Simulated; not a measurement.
NbRu: the effect of functional

Crystal: NbRu.

```xyz
2
Lattice="3.1840 0.0000 0.0000 0.0000 3.1840 0.0000 0.0000 0.0000 3.1840" Properties=species:S:1:pos:R:3 pbc="T T T"
Ru    1.5920    1.5920    1.5920
Nb    0.0000    0.0000    0.0000
```

Alike in all runs:

```yaml
Program: an electronic-structure code
Task: band structure
Potentials_or_basis: all-electron LAPW, scalar-relativistic
Cutoff: 247 eV (chosen from the basis error)
Basis_error_allowed: 0.001 eV/atom
k_mesh: 8 × 8 × 8
Occupations: fermi-dirac, width 0.05 eV
Spin: no spin polarisation
```

```tsv
functional	pressure (GPa)
PBEsol	?
LDA	-14.1
r2SCAN	-5.2
```

Problem. What does the run with functional PBEsol give?

Solution. Pressure -9.6 GPa.

Timing: 3 timed runs behind this (inputs of 2 atoms) took 18 to 24 s of wall time each, on one thread of Arm Neoverse V2. The hosts were shared, so the times are rough. The program was a development build.
